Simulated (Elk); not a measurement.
SrO under changes of volume

One of the cells (17.239 Å³/atom); the others are scaled copies at fixed shape and fractional positions:

```
Sr O
1.0
     0.00000    2.58330    2.58330
     2.58330    0.00000    2.58330
     2.58330    2.58330    0.00000
Sr O
1 1
Direct
  0.50000 0.50000 0.50000
  0.00000 0.00000 0.00000
```

- Program: Elk 11.2.3 (patched build)
- Functional: PBE
- Potentials or basis: APW+lo converged
- rgkmax: 10
- k mesh: 9 × 9 × 9
- Occupations: fermi-dirac, width 0.05 eV
- Spin: no spin polarisation

```tsv
volume (Å³/atom)	energy over the lowest point (meV/atom)	gap on the mesh (eV)
15.887	48.05	3.33
16.225	29.09	3.35
16.563	?	?
17.239	1.23	3.38
17.577	0.00	3.38
17.915	2.19	3.39
```

Question: What does the run at 16.563 Å³/atom give?

Answer: Energy over the lowest point 15.31 meV/atom; gap on the mesh 3.36 eV.

Worked out: A Birch-Murnaghan fit of order 3 (a polynomial in V^(-2/3)) to the other rows has its minimum at 17.52 Å³/atom with B0 = V·E''(V) = 84 GPa and B' = 4.5. It gives 15.31 meV/atom at 16.563 Å³/atom, against the run's 15.31. A straight line through the other rows of the gap, of slope 0.474 eV per unit of ln V, gives 3.36 eV, against the run's 3.36.

Energies are extrapolated to zero smearing.

Caveats: an odd mesh through Γ misses points on the zone boundary, where band edges often lie. Spin-orbit coupling on Sr is left out.

Timing: 6 timed runs behind this (PBE equation of state; inputs of 2 atoms) took 17 to 19 s of wall time each (median 19 s), on 4 threads of Intel Xeon Platinum 8559C (Emerald Rapids). Launch command: `OMP_NUM_THREADS=4 elk`. The hosts were shared with other jobs, which can slow a run.
